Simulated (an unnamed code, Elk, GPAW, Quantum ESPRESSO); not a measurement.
BiTe: programs and potentials compared

```xyz
2
Lattice="0.0000 3.2350 3.2350 3.2350 0.0000 3.2350 3.2350 3.2350 0.0000" Properties=species:S:1:pos:R:3 pbc="T T T"
Bi    0.0000    0.0000    0.0000
Te    3.2350    3.2350    3.2350
```

Alike in all runs: task equation of state; functional LDA; k mesh 7 × 7 × 7; occupations fermi-dirac, width 0.05 eV; no spin polarisation; no spin-orbit coupling. LDA stands for any of its common fits.

```json
{"program and potentials": "Elk, all-electron APW+lo, large basis", "plane-wave cutoff (eV)": "-", "notes": "-", "equilibrium volume (Å³/atom)": "32.14", "bulk modulus (GPa)": "56.0"}
{"program and potentials": "GPAW, the program's PAW data sets (release 1.2.1) made for this functional", "plane-wave cutoff (eV)": "600", "notes": "-", "equilibrium volume (Å³/atom)": "31.95", "bulk modulus (GPa)": "56.4"}
{"program and potentials": "Quantum ESPRESSO, PseudoDojo 0.4.1 SR LDA standard", "plane-wave cutoff (eV)": "1088", "notes": "-", "equilibrium volume (Å³/atom)": "32.13", "bulk modulus (GPa)": "56.4"}
{"program and potentials": "unnamed code, all-electron LAPW, scalar-relativistic", "plane-wave cutoff (eV)": "-", "notes": "-", "equilibrium volume (Å³/atom)": "32.11", "bulk modulus (GPa)": "56.3"}
```

The equilibrium volume spans 31.95 (GPAW, the program's PAW data sets (release 1.2.1) made for this functional) to 32.14 Å³/atom (Elk, all-electron APW+lo, large basis), with all-electron results at 32.11 to 32.14. The bulk modulus spans 56.0 (Elk, all-electron APW+lo, large basis) to 56.4 GPa (GPAW, the program's PAW data sets (release 1.2.1) made for this functional), with all-electron results at 56.0 to 56.3.

Differences between rows come from potentials, basis sets and numerical settings, since the functional is the same but for its coding. Runs on potential files found faulty are left out.

Wall time of the runs with 2 atoms in the input: LDA equation of state in the unnamed code, 53 s on one thread. They ran on Arm Neoverse V1 or Arm Neoverse V2. The hosts were shared, and the unnamed code was a development build. Quantum ESPRESSO was version 7.5.
